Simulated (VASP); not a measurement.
# MgSe (Fm-3m) in VASP: reference runs, part 2 of 2

VASP 6.6.1.

## 3. Single point, PBE (atoms moved at random, drawn with an rms of 0.05 Å)

Contents of INCAR:

```
SYSTEM = MgSe
  PREC = Accurate
  ENCUT = 520
  EDIFF = 1E-7
  ISMEAR = -1
  SIGMA = 0.05
  LREAL = .False.
  LASPH = .True.
  NELM = 60
  ALGO = Normal
  ISIF = 2
  LWAVE = .False.
  LCHARG = .False.
  GGA = PE
  NBANDS = 11
```

Contents of KPOINTS:

```
Automatic mesh
0
Gamma
  8 8 8
  0 0 0
```

Contents of POSCAR:

```
MgSe
1.0
    0.0000000000      2.7255000000      2.7255000000
    2.7255000000      0.0000000000      2.7255000000
    2.7255000000      2.7255000000      0.0000000000
Se Mg
1 1
Direct
    0.4869070000      0.5045460000      0.4975680000
    0.0032170000     -0.0091710000     -0.0084890000
```

Potentials or basis: VASP PAW PBE potentials, release 64 (Se, Mg).

Launch:

```
$ cat potpaw_PBE.64/Se/POTCAR potpaw_PBE.64/Mg/POTCAR > POTCAR
$ mpirun -np 1 vasp_std > vasp.out
```

OUTCAR:

```text
SYSTEM = MgSe
   PREC = Accurate
   ENCUT = 520
   EDIFF = 1E-7
   ISMEAR = -1
   LREAL = .False.
   LASPH = .True.
   NELM = 60
   ISIF = 2
   GGA = PE

 ion  position               nearest neighbor table
   1  0.487  0.505  0.498-   2 2.67   2 2.70   2 2.72   2 2.73   2 2.75   2 2.78
   2  0.003  0.991  0.992-   1 2.67   1 2.70   1 2.72   1 2.73   1 2.75   1 2.78

  LATTYP: Found a face centered cubic cell.
 ALAT       =     5.4510000000

  Lattice vectors:

 A1 = (   0.0000000000,   2.7255000000,   2.7255000000)
 A2 = (   2.7255000000,   0.0000000000,   2.7255000000)
 A3 = (   2.7255000000,   2.7255000000,   0.0000000000)

Analysis of symmetry for initial positions (statically):
=====================================================================
 Subroutine PRICEL returns:
 Original cell was already a primitive cell.

 Routine SETGRP: Setting up the symmetry group for a
 face centered cubic supercell.

 Subroutine GETGRP returns: Found  1 space group operations
 (whereof  1 operations were pure point group operations)
 out of a pool of 48 trial point group operations.

The static configuration has the point symmetry C_1 .
[... 191 lines left out ...]
 cond. band min:       5.0318476753   @ k =   0.5000   0.5000   0.0000
 fundamental gap:      1.8030541134
 Fermi energy:         4.1557392536

 k-point     1 :       0.0000    0.0000    0.0000
  band No.  band energies     occupation
      1      -9.7170      2.00000
      2       3.2221      2.00000
      3       3.2277      2.00000
      4       3.2288      2.00000
      5       5.8254      0.00000
      6      10.6370      0.00000
      7      10.6380      0.00000
      8      10.6423      0.00000
      9      13.2021      0.00000
     10      13.2092      0.00000
     11      14.2015      0.00000
[... 533 lines left out ...]
 k-point    40 :       0.3750    0.3750    0.2500
  band No.  band energies     occupation
      1      -8.8514      2.00000
      2      -0.7016      2.00000
      3       2.2737      2.00000
      4       2.4005      2.00000
      5       7.7610      0.00000
      6       9.0209      0.00000
      7      10.5697      0.00000
      8      10.9540      0.00000
      9      13.4676      0.00000
     10      14.8466      0.00000
     11      15.4366      0.00000

 [... further k-points ...]
[... 5 lines left out ...]
  --------------------------------------------------------------------------------------
  -------------------------------------------------------------------------------------
  Total        0.5488372      0.4950994      0.4766635      0.0045839     -0.0005826      0.0011695
  in kB       21.7162855     19.5899989     18.8605329      0.1813764     -0.0230512      0.0462735
  external PRESSURE =      20.0556057 kB  Pullay stress =       0.0000000 kB

 VOLUME and BASIS-vectors are now :
 -----------------------------------------------------------------------------
  energy-cutoff  :      520.00
  volume of cell :       40.49
      direct lattice vectors                 reciprocal lattice vectors
     0.000000000  2.725500000  2.725500000    -0.183452578  0.183452578  0.183452578
     2.725500000  0.000000000  2.725500000     0.183452578 -0.183452578  0.183452578
     2.725500000  2.725500000  0.000000000     0.183452578  0.183452578 -0.183452578

 POSITION                                       TOTAL-FORCE (eV/Angst)
 -----------------------------------------------------------------------------------
      2.73126      2.68319      2.70221        -0.136091      0.069300      0.017397
      5.40287      2.71113      2.70927         0.136091     -0.069300     -0.017397
 -----------------------------------------------------------------------------------
    total drift:                               -0.000045      0.000006     -0.000038

  FREE ENERGIE OF THE ION-ELECTRON SYSTEM (eV)
  ---------------------------------------------------
  free  energy   TOTEN  =        -7.4787609821 eV

  energy  without entropy=       -7.4787609816  energy(sigma->0) =       -7.47876098
```

OSZICAR:

```text
N       E                     dE             d eps       ncg     rms          rms(c)
DAV:   1     0.233140005893E+02    0.23314E+02   -0.34326E+03  5872   0.584E+02
DAV:   2    -0.629841846565E+01   -0.29612E+02   -0.28024E+02  7105   0.951E+01
DAV:   3    -0.777166839562E+01   -0.14732E+01   -0.14707E+01  7088   0.228E+01
DAV:   4    -0.777921782156E+01   -0.75494E-02   -0.75491E-02  6537   0.189E+00
DAV:   5    -0.777926350938E+01   -0.45688E-04   -0.45688E-04  6849   0.147E-01    0.299E+00
DAV:   6    -0.752170083468E+01    0.25756E+00   -0.44988E-01  6323   0.252E+00    0.189E+00
DAV:   7    -0.747923016315E+01    0.42471E-01   -0.20675E-01  6629   0.183E+00    0.946E-01
DAV:   8    -0.747885015861E+01    0.38000E-03   -0.97886E-03  6272   0.525E-01    0.253E-01
DAV:   9    -0.747875239962E+01    0.97759E-04   -0.29515E-04  6509   0.916E-02    0.116E-01
DAV:  10    -0.747876394211E+01   -0.11542E-04   -0.13083E-04  6530   0.494E-02    0.237E-02
DAV:  11    -0.747876079139E+01    0.31507E-05   -0.18706E-05  6623   0.174E-02    0.562E-03
DAV:  12    -0.747876099555E+01   -0.20416E-06   -0.61627E-07  6569   0.463E-03    0.363E-04
DAV:  13    -0.747876098209E+01    0.13465E-07   -0.10938E-08  3442   0.636E-04
   1 F= -.74787610E+01 E0= -.74787610E+01  d E =-.521211E-09
```

stdout:

```text
POSCAR found type information on POSCAR SeMg
 POSCAR found :  2 types and       2 ions
 scaLAPACK will be used
 LDA part: xc-table for (Slater+PW92), standard interpolation
 POSCAR, INCAR and KPOINTS ok, starting setup
 FFT: planning ... GRIDC
 FFT: planning ... GRID_SOFT
 FFT: planning ... GRID
 WAVECAR not read
 entering main loop
```

Hardware: 1 thread of AMD EPYC 7R43 (Zen 3), shared host.

Results:

```yaml
Free_energy: -7.4788 eV
Pressure: 2.0 GPa
Largest_force: 0.154 eV/Å
Band_gap_on_the_k_mesh: 1.80 eV, indirect (least direct gap 2.60 eV)
```

Forces in eV/Å, atoms in the order of the input:
```
Se  -0.136  0.069  0.017
Mg   0.136 -0.069 -0.017
```

Stress tensor (GPa, compression positive):
```
2.17 0.02 0.00
0.02 1.96 0.00
0.00 0.00 1.89
```

A k mesh can miss the band edges.
